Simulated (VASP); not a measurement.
Write the native input for VASP 6.6.1 that does the following.

| Item | Value |
| --- | --- |
| Task | relaxation of the atoms |
| Functional | PBEsol |
| Potentials or basis | VASP PAW PBE potentials, release 64 (Al, As) |
| Cutoff | 520 eV |
| k mesh | 4 × 6 × 1 |
| Occupations | gaussian, width 0.05 eV |
| Spin | no spin polarisation |
| Dipole correction | yes |
| Further INCAR settings | ALGO = Normal; EDIFF = 1e-06; IBRION = 2; EDIFFG = -0.015; NSW = 100 |

The structure of AlAs lies in POSCAR:

```
AlAs
1.0
    5.6608000000      0.0000000000      0.0000000000
    0.0000000000      4.0027900670      0.0000000000
    0.0000000000      0.0000000000     18.0013950330
Al As
2 2
Direct
    0.5000000000      0.5000000000      0.4444100018
    0.0000000000      0.0000000000      0.5555899982
    0.7500000000      0.0000000000      0.4444100018
    0.2500000000      0.5000000000      0.5555899982
```

One way to write it, as run:

INCAR

```
PREC = Accurate ; ENCUT = 520
EDIFF = 1E-6 ; ISMEAR = 0
SIGMA = 0.05 ; LREAL = F
LASPH = T ; NELM = 80
ALGO = Normal ; ISIF = 2
LWAVE = F ; LCHARG = F
LDIPOL = T ; IDIPOL = 3
DIPOL = 0.5 0.5 0.500 ; GGA = PS
IBRION = 2 ; NSW = 100
EDIFFG = -0.015 ; KPAR = 8
```

KPOINTS

```
Automatic mesh
0
Gamma
  4 6 1
```

Potentials or basis: VASP PAW PBE potentials, release 64 (Al, As).

The run is started by

```bash
$ cat potpaw_PBE.64/Al/POTCAR potpaw_PBE.64/As/POTCAR > POTCAR
$ mpirun -np 8 vasp_std > vasp.out
```

Results of the run:

```yaml
Energy_gained_by_relaxing: 297.8 meV/atom
Ionic_steps: 16
Largest_force_after_relaxing: 0.005 eV/Å
Band_gap_on_the_k_mesh: 1.85 eV, indirect (least direct gap 2.05 eV)
```

Caveat: the PAW data sets were made with another functional, which shifts forces and pressure a little.

Wall time 3.1 min on 8 MPI ranks on Intel(R) Xeon(R) 6975P-C (Granite Rapids), on a shared host, peak memory 0.51 GiB a rank.
